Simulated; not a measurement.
Se: stiffness from a series of strains

```xyz
3
Lattice="4.3552 0.0000 0.0000 -2.1776 3.7717 0.0000 0.0000 0.0000 4.9494" Properties=species:S:1:pos:R:3 pbc="T T T"
Se    0.9451    0.0000    0.8249
Se   -0.4725    0.8185    4.1245
Se    1.7050    2.9532    2.4747
```

Atom numbers follow the list: Se1, Se2, Se3.

The cell is COD entry 9008579, as deposited and not checked against the literature; nothing was relaxed.

Computed with DFT, LDA, all-electron LAPW, scalar-relativistic.

The runs use a Γ-centred 8×8×6 k mesh, Fermi–Dirac smearing of 0.03 eV, basis error target 0.5 meV/atom, no spin polarisation.

The strain is applied along the Cartesian axes of the cell as listed (the other components stay zero). Fractional coordinates are held (clamped ions).

σ is the change of stress from the unstrained cell, whose pressure is 1.38 GPa (positive in compression); in σ tension is positive, so slopes are stress–strain coefficients at that pressure.

Only quantities that a quadratic follows smoothly over the whole series are listed; rougher ones are left out.

```csv
εzz,σzz (GPa),σxx (GPa)
-0.0300,-4.62,-2.05
-0.0200,-3.01,-1.32
-0.0100,-1.47,-0.64
0.0000,0.00,0.00
0.0200,2.76,1.15
0.0300,4.04,1.67
```

Question: Fit the series and read off the stiffness at zero strain.

Answer: Least-squares fits y = p0 + p1 x + p2 x² to the rows give σzz (GPa): p1 = 144, p2 = -330; σxx (GPa): p1 = 61.9, p2 = -210. So C33 = 144 GPa and C13 = 62 GPa, for these axes.

Question: One run, at εzz = 0.0100, is withheld. Predict its row.

Answer: The fits give 1.41, 0.60; the run gave 1.41, 0.60.

Timing: 7 timed runs behind this (inputs of 3 atoms) took 71 s to 2.5 min of wall time each (median 74 s), on one thread of Arm Neoverse V2 or Intel Xeon Platinum 8488C (Sapphire Rapids). Launch command: `dft run input.yaml --threads 1 --pin off --max-ram 6144MiB --backend cpu --events-out ev --progress --plain --runs-dir out`. The hosts were shared, so the times are rough. The program was a development build.
